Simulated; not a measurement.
Write the native input for the program that does the following.

```
Task                : single point
Functional          : PBE
Potentials or basis : built-in PAW
Cutoff              : 420 eV (not typed: the program's choice for these potentials)
k mesh              : 9 × 9 × 9
Occupations         : gaussian, width 0.029 eV
Spin                : no spin polarisation
```

ScS:

```
Sc S
1.0
     0.00000    2.58300    2.58300
     2.58300    0.00000    2.58300
     2.58300    2.58300    0.00000
Sc S
1 1
Direct
  0.50000 0.50000 0.50000
  0.00000 0.00000 0.00000
```

The input as run:

input.yaml

```yaml
crystal:
  lattice:
    - [0.0, 2.583, 2.583]
    - [2.583, 0.0, 2.583]
    - [2.583, 2.583, 0.0]
  atoms:
    - { symbol: Sc, position: [0.5, 0.5, 0.5] }
    - { symbol: S, position: [0.0, 0.0, 0.0] }
hamiltonian:
  xc: pbe
  pseudopotentials: { kind: paw }
kpoints:
  mp_grid: { grid: [9, 9, 9] }
scf:
  occupations: { method: gaussian, width: 0.029 }
output:
  forces: true
  stress: true
  eigenvalues: true
  write_density: true
  write_potential: true
  elf: true
  volumetric_format: npy
```

Potentials or basis: built-in PAW.

The run is started by

```sh
$ dft run input.yaml --threads 2 --pin off --max-ram 5632MiB --backend cpu --events-out ev --progress --plain --runs-dir out
```

Results of the run:

```yaml
Pressure: 3.1 GPa
Band_gap_on_the_k_mesh: none (metal or under the smearing width)
```

It took 0.83 s on 2 threads of Arm Neoverse V1 (shared host), peak memory 0.29 GiB.
